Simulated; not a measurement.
Runs of the program on MnS. Symmetry: F-43m, No. 216, cubic system. The conventional cell has a = 4.947 Å, b = 4.947 Å, c = 4.947 Å, α = 90.00°, β = 90.00°, γ = 90.00°. Around Mn (site symmetry -43m) lie 4 S at 2.14 Å. S (site symmetry -43m) is surrounded by 4 Mn at 2.14 Å. The cell is a database's computed one.

```tsv
task	level	potentials or basis	U	cell	k mesh	cutoff (eV)	points for each segment of the path	atoms under strain	hubbard projectors	double counting	gap on the mesh (eV)	pressure (GPa)	moment (μB)	relaxed volume (Å³/atom)
band structure	PBE	NC with PseudoDojo standard (PBE files)	-	as given	9 × 9 × 9	1306	14	-	-	-	none	(b)	0.26	-
band structure	RPBE	built-in PAW	-	as given	9 × 9 × 9	420	14	-	-	-	none	6.4	0.22	-
elastic constants	LDA	built-in PAW	-	as given	8 × 8 × 8	420	-	relaxed	-	-	none	-7.0	0.25	-
band structure	exchange-only PBE	built-in PAW	-	as given	9 × 9 × 9	420	14	-	-	-	none	(a)	0.22	-
relaxation of cell and atoms	r2SCAN+U	built-in PAW	Mn d U = 1 eV	relaxed	9 × 9 × 9	500	-	-	ortho-atomic (the default)	fll (the default)	1.25	0.0	5.00	22.78
relaxation of cell and atoms	PBE+U	built-in PAW	Mn d U = 1 eV	relaxed	9 × 9 × 9	420	-	-	ortho-atomic (the default)	fll (the default)	-	0.0	5.00	22.87
single point	PBE	built-in PAW	-	as given	9 × 9 × 9	500	-	-	-	-	none	(c)	0.22	-
```

Alike in all rows: spin collinear, ferromagnetic start; smearing fermi-dirac 0.05 eV.

Problem. Estimate the missing entries.

Solution. (a) 21.3; (b) 2.8; (c) 3.0.

Caveats: the moment fell far below its start of 4 μB, so a state of higher moment may lie lower in energy (some runs); semilocal functionals often make such compounds metallic where correlation or magnetic order opens a gap, which also shifts bond lengths (some runs); the starting moments weren't kept (some runs); the PAW data sets come from PBE, with cores solved anew for the run's functional, which leaves a small shift of forces and pressure (some runs); the magnetic or orbital state may not be the lowest (some runs); the electronic state changed during the relaxation (some runs); the volume moved by over 15 % (some runs).

A k mesh can miss the band edges.

A gap of «none» marks a metal or a gap under the smearing width.

Run times: 7 timed runs behind this (inputs of 2 atoms) took 2.9 to 26 s of wall time each (median 14 s), on 2 threads of AMD EPYC 9B14 (Zen 4). Of these: PBE single point, 2.9 s; RPBE band structure, 4.1 s; PBE+U cell relaxation, 14 s; PBE band structure, 16 s; LDA elastic-constant run, 20 s; r2SCAN+U cell relaxation, 26 s. Launch command: `dft run input.yaml --threads 2 --pin off --max-ram 5120MiB --backend cpu --events-out ev --progress --plain --runs-dir out`. Each time covers all that its run computed. The hosts were shared, and the program was a development build.
